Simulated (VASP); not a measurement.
## TiP under changes of volume

One of the cells (19.283 Å³/atom); the others are scaled copies at fixed shape and fractional positions:

```
Ti P
1.0
     4.26195    0.00000    0.00000
    -2.13098    3.69096    0.00000
     0.00000    0.00000    4.90318
Ti P
2 2
Cartesian
  0.0000 2.4606 1.2258
  2.1310 1.2303 3.6774
  2.1310 1.2303 1.2258
  0.0000 2.4606 3.6774
```

The cell comes from a database or a generator and needn't be the stable form of this composition.

```yaml
Program: VASP 6.6.1
Functional: PBEsol
Potentials_or_basis: VASP PAW PBE potentials, release 64 (Ti_sv, P)
Cutoff: 520 eV
k_mesh: 7 × 7 × 6
Occupations: fermi-dirac, width 0.05 eV
Spin: no spin polarisation
```

```tsv
volume (Å³/atom)	energy over the lowest point (meV/atom)	pressure (GPa)
17.770	5.33	3.5
18.148	0.00	1.0
18.526	0.44	-1.4
19.283	16.41	-5.3
19.661	?	?
20.039	49.39	-8.6
```

Task: What does the run at 19.661 Å³/atom give?

Result: Energy over the lowest point 30.99 meV/atom; pressure -7.1 GPa.

Worked out: A Birch-Murnaghan fit of order 3 (a polynomial in V^(-2/3)) to the other rows has its minimum at 18.31 Å³/atom with B0 = V·E''(V) = 113 GPa and B' = 3.9 at fixed shape and positions, which overstates the stiffness. It gives 30.98 meV/atom at 19.661 Å³/atom, against the run's 30.99, and -dE/dV = -7.0 GPa, against -7.1.

Energies are extrapolated to zero smearing.

Caveats: the PAW data sets were made with another functional, which shifts forces and pressure a little.

Time and hardware: 6 timed runs behind this (PBEsol equation of state; inputs of 4 atoms) took 23 to 29 s of wall time each (median 25 s), on one MPI rank of Intel Xeon 6975P-C (Granite Rapids). Launch command: `mpirun -np 1 vasp_std > vasp.out`. The hosts were shared with other jobs.
